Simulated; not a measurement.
**SiC (Moissanite) under changes of volume**

One of the cells (10.341 Å³/atom); the others are scaled copies at fixed shape and fractional positions:

```
Si C
1.0
     3.07600    0.00000    0.00000
    -1.53800    2.66389    0.00000
     0.00000    0.00000    5.04800
Si C
2 2
Direct
  0.66667 0.33333 0.50000
  0.33333 0.66667 0.00000
  0.66667 0.33333 0.88500
  0.33333 0.66667 0.38500
```

| Property | Result |
| --- | --- |
| Program | unnamed code |
| Functional | r2SCAN |
| Potentials or basis | all-electron LAPW, scalar-relativistic |
| Cutoff | 325 eV (chosen from the basis error) |
| Basis error allowed | 0.002 eV/atom |
| k mesh | 10 × 10 × 5 |
| Occupations | fermi-dirac, width 0.05 eV |
| Spin | no spin polarisation |

```tsv
volume (Å³/atom)	energy over the lowest point (meV/atom)	pressure (GPa)	gap on the mesh (eV)	largest force (eV/Å)
9.721	30.11	16.1	2.77	0.870
9.927	13.15	10.3	2.80	0.834
10.134	3.34	5.0	2.83	0.800
10.341	0.00	0.2	2.86	0.767
10.548	2.54	-4.1	2.88	0.737
10.755	10.41	-8.0	2.91	0.708
10.961	?	?	?	?
```

Q: What does the run at 10.961 Å³/atom give?

A: Energy over the lowest point 23.12 meV/atom; pressure -11.6 GPa; gap on the mesh 2.89 eV; largest force 0.680 eV/Å.

Worked out: A Birch-Murnaghan fit of order 3 (a polynomial in V^(-2/3)) to the other rows has its minimum at 10.35 Å³/atom with B0 = V·E''(V) = 226 GPa and B' = 4.1 at fixed shape and positions, which overstates the stiffness. It gives 22.99 meV/atom at 10.961 Å³/atom, against the run's 23.12, and -dE/dV = -11.5 GPa, against -11.6. A straight line through the other rows of the gap, of slope 1.37 eV per unit of ln V, extrapolates to 2.94 eV, against the run's 2.89.

Energies are extrapolated to zero smearing.

Caveats: an odd mesh through Γ misses points on the zone boundary, where band edges often lie.

Cost: 7 timed runs behind this (r2SCAN single point; inputs of 4 atoms) took 3.4 to 3.8 s of wall time each (median 3.5 s), on 2 threads of AMD EPYC 9R45 (Zen 5). Launch command: `dft run input.yaml --threads 2 --pin off --max-ram 6144MiB --backend cpu --events-out ev --progress --plain --runs-dir out`. The hosts were shared with other jobs. The program was a development build.
